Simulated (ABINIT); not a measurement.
# TlSbTe2 (R-3m) in ABINIT: single point with LDA

Aim: the single point of TlSbTe2 with LDA.

Program: ABINIT 10.8.3 (patched build). These are calculated values, not measurements. Logs are shortened: lines on timing, memory, paths and dates and some standing lists are left out, and cuts for length are marked. The log counts tension as positive stress, the text compression.

## (1) The crystal as given

Symmetry: R-3m, No. 166, trigonal system. The conventional cell has a = 4.425 Å, b = 4.425 Å, c = 23.303 Å, α = 90.00°, β = 90.00°, γ = 120.00°. Around Tl (site symmetry -3m) lie 6 Te at 3.31 Å. Te (site symmetry 3m) is surrounded by 3 Sb at 3.11 Å and 3 Tl at 3.31 Å. Around Sb (site symmetry -3m) lie 6 Te at 3.11 Å.

## (2) Single point, LDA

Contents of run.abi:

```
# Pseudopotentials
pp_dirpath "./"
pseudos "Tl.hgh, Te.hgh, Sb.hgh"

# Structure
acell 3*1.0
rprim
     4.1810190507     2.4139124745    14.6787626274
    -4.1810190507     2.4139124745    14.6787626274
     0.0000000000    -4.8278249489    14.6787626274
ntypat 3
znucl 81 52 51
natom 4
typat 1 2 2 3
xred
     0.0000000000     0.0000000000     0.0000000000
     0.7570000000     0.7570000000     0.7570000000
     0.2430000000     0.2430000000     0.2430000000
     0.5000000000     0.5000000000     0.5000000000

# Plane-wave basis
ecut 11.0

# k points
kptopt 1
ngkpt 5 5 5
nshiftk 1
shiftk 0.0 0.0 0.0

# Exchange and correlation
ixc 7

# Bands and occupations
nband 14
occopt 3
tsmear 0.00183747

# SCF cycle
nstep 100
tolvrs 1.0e-10

# Output
iomode 3
prtwf 0
prtden 0
prteig 0
prtebands 0
```

Potentials or basis: HGH LDA.

Command:

```sh
$ abinit run.abi > log 2>&1
```

run.abo:

```text
.Version 10.8.3 of ABINIT
 Symmetries : space group R-3 m (#166); Bravais hR (rhombohedral)
================================================================================
 Values of the parameters that define the memory need of the present run
     intxc =       0    ionmov =       0      iscf =       7    lmnmax =       6
     lnmax =       6     mgfft =      48  mpssoang =       3    mqgrid =    3001
     natom =       4  nloc_mem =       1    nspden =       1   nspinor =       1
    nsppol =       1      nsym =      12    n1xccc =       0    ntypat =       3
    occopt =       3   xclevel =       1
       mpw =        1570          nfft =      110592          nkpt =          19
================================================================================
================================================================================

--------------------------------------------------------------------------------
------------- Echo of variables that govern the present computation ------------
--------------------------------------------------------------------------------
 -outvars: echo values of preprocessed input variables --------
            acell      1.0000000000E+00  1.0000000000E+00  1.0000000000E+00 Bohr
              amu      2.04383300E+02  1.27600000E+02  1.21753000E+02
             ecut      1.10000000E+01 Hartree
              ixc           7
         kptrlatt        5    0    0      0    5    0      0    0    5
          kptrlen      4.18101905E+01
            natom           4
            nband          14
            ngfft          48      48      48
             nkpt          19
            nstep         100
             nsym          12
           ntypat           3
           occopt           3
           prtden           0
        prtebands           0
           prteig           0
            prtwf           0
            rprim      4.1810190507E+00  2.4139124745E+00  1.4678762627E+01
                      -4.1810190507E+00  2.4139124745E+00  1.4678762627E+01
                       0.0000000000E+00 -4.8278249489E+00  1.4678762627E+01
          spgroup         166
           tolvrs      1.00000000E-10
           tsmear      1.83747000E-03 Hartree
            typat      1  2  2  3
           xangst      0.0000000000E+00  0.0000000000E+00  0.0000000000E+00
                       4.2895897539E-17  4.0058621428E-11  1.7640370988E+01
                      -9.8987631182E-17  1.2859033095E-11  5.6626289962E+00
                       1.0634954728E-17  2.6459097718E-11  1.1651499992E+01
            xcart      0.0000000000E+00  0.0000000000E+00  0.0000000000E+00
                       8.1061498274E-17  7.5699823481E-11  3.3335469927E+01
                      -1.8705951279E-16  2.4300050794E-11  1.0700817955E+01
                       2.0097151798E-17  5.0000448226E-11  2.2018143941E+01
             xred      0.0000000000E+00  0.0000000000E+00  0.0000000000E+00
                       7.5700000000E-01  7.5700000000E-01  7.5700000000E-01
                       2.4300000000E-01  2.4300000000E-01  2.4300000000E-01
                       5.0000000000E-01  5.0000000000E-01  5.0000000000E-01
            znucl       81.00000   52.00000   51.00000

================================================================================

 chkinp: Checking input parameters for consistency.

================================================================================
== DATASET  1 ==================================================================

--- !DatasetInfo
iteration_state: {dtset: 1, }
dimensions: {natom: 4, nkpt: 19, mband: 14, nsppol: 1, nspinor: 1, nspden: 1, mpw: 1570, }
cutoff_energies: {ecut:  11.0, pawecutdg:  -1.0, }
electrons: {nelect:   2.00000000E+01, charge:   0.00000000E+00, occopt:   3.00000000E+00, tsmear:   1.83747000E-03, }
meta: {optdriver: 0, ionmov: 0, optcell: 0, iscf: 7, paral_kgb: 0, }
...

 Exchange-correlation functional for the present dataset will be:
  LDA: Perdew-Wang 92 LSD fit to Ceperley-Alder data - ixc=7
  J.P.Perdew and Y.Wang, PRB 45, 13244 (1992)

 Real(R)+Recip(G) space primitive vectors, cartesian coordinates (Bohr,Bohr^-1):
 R(1)=  4.1810191  2.4139125 14.6787626  G(1)=  0.1195881  0.0690442  0.0227085
 R(2)= -4.1810191  2.4139125 14.6787626  G(2)= -0.1195881  0.0690442  0.0227085
 R(3)=  0.0000000 -4.8278249 14.6787626  G(3)=  0.0000000 -0.1380884  0.0227085
 Unit cell volume ucvol=  8.8888251E+02 bohr^3
 Angles (23,13,12)=  3.13970447E+01  3.13970447E+01  3.13970447E+01 degrees

 getcut: wavevector=  0.0000  0.0000  0.0000  ngfft=  48  48  48
         ecut(hartree)=     11.000   => boxcut(ratio)=   2.08274

--- Pseudopotential description ------------------------------------------------
- pspini: atom type   1  psp file is ./Tl.hgh
[... 62 lines left out ...]
- [  0.0000000,  -4.8278249,  14.6787626, ]
lattice_lengths: [  15.45231,   15.45231,   15.45231, ]
lattice_angles: [ 31.397,  31.397,  31.397, ] # degrees, (23, 13, 12)
lattice_volume:   8.8888251E+02
convergence: {deltae:  1.492E-13, res2:  1.339E-11, residm:  1.233E-04, diffor: null, }
etotal    :  -2.42838520E+01
entropy   :   0.00000000E+00
fermie    :   5.69633218E-02
cartesian_stress_tensor: # hartree/bohr^3
- [  1.15340342E-04,   0.00000000E+00,   0.00000000E+00, ]
- [  0.00000000E+00,   1.15340342E-04,  -6.94805692E-15, ]
- [  0.00000000E+00,  -6.94805692E-15,   1.53637143E-04, ]
pressure_GPa:  -3.7690E+00
xred      :
- [  0.0000E+00,   0.0000E+00,   0.0000E+00, Tl]
- [  7.5700E-01,   7.5700E-01,   7.5700E-01, Te]
- [  2.4300E-01,   2.4300E-01,   2.4300E-01, Te]
- [  5.0000E-01,   5.0000E-01,   5.0000E-01, Sb]
cartesian_forces: # hartree/bohr
- [ -2.07452233E-19,  -4.56385640E-19,  -0.00000000E+00, ]
- [ -6.10857775E-19,   8.83024214E-19,   2.81776156E-03, ]
- [  1.02576224E-18,   2.97470649E-20,  -2.81776156E-03, ]
- [ -2.07452233E-19,  -4.56385640E-19,  -0.00000000E+00, ]
force_length_stats: {min:   5.01322532E-19, max:   2.81776156E-03, mean:   1.40888078E-03, }
...

 Integrated electronic density in atomic spheres:
 ------------------------------------------------
 Atom  Sphere_radius  Integrated_density
    1        2.00000          0.73024741
    2        2.00000          2.13582557
    3        2.00000          2.13582557
    4        2.00000          1.47145383
================================================================================

 ----iterations are completed or convergence reached----

 Mean square residual over all n,k,spin=   11.382E-07; max=  12.326E-05
 reduced coordinates (array xred) for    4 atoms
       0.000000000000      0.000000000000      0.000000000000
       0.757000000000      0.757000000000      0.757000000000
       0.243000000000      0.243000000000      0.243000000000
       0.500000000000      0.500000000000      0.500000000000
 rms dE/dt=  2.9247E-02; max dE/dt=  4.1361E-02; dE/dt below (all hartree)
    1       0.000000000000      0.000000000000      0.000000000000
    2      -0.041361253019     -0.041361253019     -0.041361253019
    3       0.041361253019      0.041361253019      0.041361253019
    4       0.000000000000      0.000000000000      0.000000000000

 cartesian coordinates (angstrom) at end:
    1      0.00000000000000     0.00000000000000     0.00000000000000
    2      0.00000000000000     0.00000000004006    17.64037098805087
    3     -0.00000000000000     0.00000000001286     5.66262899616428
    4      0.00000000000000     0.00000000002646    11.65149999210757

 cartesian forces (hartree/bohr) at end:
    1     -0.00000000000000    -0.00000000000000    -0.00000000000000
    2     -0.00000000000000     0.00000000000000     0.00281776155585
    3      0.00000000000000     0.00000000000000    -0.00281776155585
    4     -0.00000000000000    -0.00000000000000    -0.00000000000000
 frms,max,avg= 1.1503463E-03 2.8177616E-03   0.000E+00  0.000E+00  0.000E+00 h/b

 cartesian forces (eV/Angstrom) at end:
    1     -0.00000000000000    -0.00000000000000    -0.00000000000000
    2     -0.00000000000000     0.00000000000000     0.14489512495558
    3      0.00000000000000     0.00000000000000    -0.14489512495558
    4     -0.00000000000000    -0.00000000000000    -0.00000000000000
 frms,max,avg= 5.9153187E-02 1.4489512E-01   0.000E+00  0.000E+00  0.000E+00 e/A
 length scales=  1.000000000000  1.000000000000  1.000000000000 bohr
              =  0.529177210544  0.529177210544  0.529177210544 angstroms
 Fermi (or HOMO) energy (hartree) =   0.05696   Average Vxc (hartree)=  -0.30612
 Eigenvalues (hartree) for nkpt=  19  k points:
 kpt#   1, nband= 14, wtk=  0.00800, kpt=  0.0000  0.0000  0.0000 (reduced coord)
  -0.41548   -0.36104   -0.26694   -0.13742   -0.02820   -0.02218   -0.02218    0.00578
   0.00578    0.05617    0.05781    0.07851    0.07851    0.20715
      occupation numbers for kpt#   1
   2.00000    2.00000    2.00000    2.00000    2.00000    2.00000    2.00000    2.00000
   2.00000    1.21349    0.77379    0.00002    0.00002    0.00000
 prteigrs : prtvol=0 or 1, do not print more k-points.

--- !EnergyTerms
iteration_state     : {dtset: 1, }
comment             : Components of total free energy in Hartree
kinetic             :  7.35614694237918E+00
hartree             :  2.06975548979150E+00
xc                  : -5.63960300836662E+00
Ewald energy        : -2.37108860201842E+01
psp_core            :  2.61676094572860E+00
local_psp           : -7.50031211564895E+00
non_local_psp       :  5.24330211333657E-01
internal            : -2.42838075549668E+01
'-kT*entropy'       : -4.44145803247185E-05
total_energy        : -2.42838519695472E+01
total_energy_eV     : -6.60797275483574E+02
band_energy         : -2.83438592760808E+00
...

 Cartesian components of stress tensor (hartree/bohr^3)
  sigma(1 1)=  1.15340342E-04  sigma(3 2)= -6.94805692E-15
  sigma(2 2)=  1.15340342E-04  sigma(3 1)=  0.00000000E+00
  sigma(3 3)=  1.53637143E-04  sigma(2 1)=  0.00000000E+00

-Cartesian components of stress tensor (GPa)         [Pressure= -3.7690E+00 GPa]
- sigma(1 1)=  3.39343002E+00  sigma(3 2)= -2.04418892E-10
- sigma(2 2)=  3.39343002E+00  sigma(3 1)=  0.00000000E+00
- sigma(3 3)=  4.52016080E+00  sigma(2 1)=  0.00000000E+00

== END DATASET(S) ==============================================================
================================================================================

 -outvars: echo values of variables after computation  --------
            acell      1.0000000000E+00  1.0000000000E+00  1.0000000000E+00 Bohr
           etotal     -2.4283851970E+01
            fcart     -2.0745223293E-19 -4.5638563954E-19 -0.0000000000E+00
                      -6.1085777454E-19  8.8302421418E-19  2.8177615559E-03
                       1.0257622404E-18  2.9747064901E-20 -2.8177615559E-03
                      -2.0745223293E-19 -4.5638563954E-19 -0.0000000000E+00
            rprim      4.1810190507E+00  2.4139124745E+00  1.4678762627E+01
                      -4.1810190507E+00  2.4139124745E+00  1.4678762627E+01
                       0.0000000000E+00 -4.8278249489E+00  1.4678762627E+01
           strten      1.1534034212E-04  1.1534034197E-04  1.5363714289E-04
                      -6.9480569199E-15  0.0000000000E+00  0.0000000000E+00
           xangst      0.0000000000E+00  0.0000000000E+00  0.0000000000E+00
                       4.2895897539E-17  4.0058621428E-11  1.7640370988E+01
                      -9.8987631182E-17  1.2859033095E-11  5.6626289962E+00
                       1.0634954728E-17  2.6459097718E-11  1.1651499992E+01
             xred      0.0000000000E+00  0.0000000000E+00  0.0000000000E+00
                       7.5700000000E-01  7.5700000000E-01  7.5700000000E-01
                       2.4300000000E-01  2.4300000000E-01  2.4300000000E-01
                       5.0000000000E-01  5.0000000000E-01  5.0000000000E-01
 Calculation completed.
```

It took 25 s on 1 thread of Arm Neoverse V2, shared host; peak memory 0.08 GiB.

What came out:

```
Free energy                                           : -660.7973 eV
Largest force                                         : 0.145 eV/Å
Band gap on the k mesh                                : 0.04 eV, direct
Valence electrons inside the program's atomic spheres : Tl 0.73; Te 2.14; Sb 1.47
```

Forces in eV/Å, atoms in the order of the input:
```
Tl   0.000  0.000  0.000
Te   0.000  0.000  0.145
Te   0.000  0.000 -0.145
Sb   0.000  0.000  0.000
```

Caveat: the cutoff is too short for stress, so the log's stress isn't used; spin-orbit coupling is left out, which as a rule narrows the gap of such compounds by several tenths of an eV; an odd mesh through Γ misses points on the zone boundary, where band edges often lie; HGH potentials are hard and often keep d shells in the core, so these values are rough.
